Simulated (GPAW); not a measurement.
Crystal: TiPd.

```
Pd Ti
1.0
     3.18000    0.00000    0.00000
     0.00000    3.18000    0.00000
     0.00000    0.00000    3.18000
Pd Ti
1 1
Cartesian
  0.0000 0.0000 0.0000
  1.5900 1.5900 1.5900
```

```yaml
Program: GPAW 26.7.0
Task: single point
Functional: PBE
Potentials_or_basis: GPAW PAW data sets (gpaw-data 1.2.1)
Cutoff: 600 eV
Basis: pw
k_mesh: 8 × 8 × 8
Occupations: fermi-dirac, width 0.05 eV
Spin: no spin polarisation
```

On this cell: pressure -0.6 GPa; largest force zero by symmetry; band gap on the k mesh none (metal or under the smearing width).

The same run follows on a disturbed copy (atoms moved at random, drawn with an rms of 0.05 Å):

```
Pd Ti
1.0
     3.18000    0.00000    0.00000
     0.00000    3.18000    0.00000
     0.00000    0.00000    3.18000
Pd Ti
1 1
Direct
  0.98753 0.00347 0.00229
  0.51128 0.49984 0.50092
```

What changes?

The energy (extrapolated to zero smearing) moves by +4.7 meV/atom; pressure -0.3 GPa; largest force 0.243 eV/Å; band gap on the k mesh none (metal or under the smearing width).

Forces on the atoms (eV/Å):
```
Pd   0.239 -0.037 -0.014
Ti  -0.239  0.037  0.014
```

Stress tensor (GPa, compression positive):
```
-0.45 -0.03 -0.01
-0.03 -0.27  0.00
-0.01  0.00 -0.27
```

Timing: of two timed runs behind this (PBE single point; inputs of 2 atoms), the shorter took 24 s of wall time and the longer 2.7 min, on one thread of Arm Neoverse V1. The hosts were shared, so the times are rough.
